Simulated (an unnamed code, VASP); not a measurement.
One calculation of AlAs, two programs

File INCAR:

```
  ALGO = Normal
  EDIFF = 1E-6
  ENCUT = 520
  GGA = PE
  ISIF = 2
  ISMEAR = 0
  LASPH = True
  LCHARG = False
  LREAL = False
  LWAVE = False
  NBANDS = 11
  NELM = 100
  PREC = Accurate
  SIGMA = 0.15
```

File KPOINTS:

```
k-points
0
Gamma
  16 16 16
```

POSCAR

```
AlAs
1.0
    0.0000000000      2.6484560000      2.6484560000
    2.6484560000      0.0000000000      2.6484560000
    2.6484560000      2.6484560000      0.0000000000
Al As
1 1
Direct
    0.5000000000      0.5000000000      0.5000000000
    0.0000000000      0.0000000000      0.0000000000
```

Input for the unnamed code:

```yaml
crystal:
  lattice:
    - [0.0, 2.648456, 2.648456]
    - [2.648456, 0.0, 2.648456]
    - [2.648456, 2.648456, 0.0]
  atoms:
    - { symbol: Al, position: [0.5, 0.5, 0.5] }
    - { symbol: As, position: [0.0, 0.0, 0.0] }
basis:
  ecutwfc: 420
kpoints:
  mp_grid: { grid: [16, 16, 16] }
hamiltonian:
  xc: pbe
scf:
  occupations: { method: gaussian, width: 0.15 }
output:
  forces: true
  stress: true
  eigenvalues: true
```

Measurements of this composition are mostly on another form, of space group No. 216.

Alike in both runs: task single point; functional PBE; k mesh 16 × 16 × 16; occupations gaussian, width 0.15 eV; no spin polarisation.

```csv
,VASP,unnamed code
version,VASP 6.6.1,unnamed code
potentials or method,"VASP PAW PBE potentials, release 64 (Al, As)","scalar-relativistic, plane waves, PAW"
plane-wave cutoff (eV),520,420
valence electrons in the cell,8,18
```

|  | VASP | unnamed code | unnamed code less VASP |
| --- | --- | --- | --- |
| gap on the k mesh at the Fermi level (eV) | none | none | - |
| pressure (GPa) | 0.4 | 0.2 | -0.21 |

A gap of «none» marks a metal or a gap that the smearing closes. The two sets of potentials don't hold the same shells in valence.

Cost of the runs:

|  | unnamed code | VASP |
| --- | --- | --- |
| wall time | 4.6 s | not given |
| run on | 1 thread | 1 core |
| processor | not recorded | AMD EPYC 9R45 (Zen 5) |
| launch command | `dft run input.yaml --threads 1 --pin off --max-ram 1228MiB --backend cpu --events-out ev --progress --plain --runs-dir out` | `mpirun -np 1 vasp_std > vasp.out` |

Each run was timed once on a shared host, so it is rough. A time includes anything else that the run computed. The unnamed code was a development build.
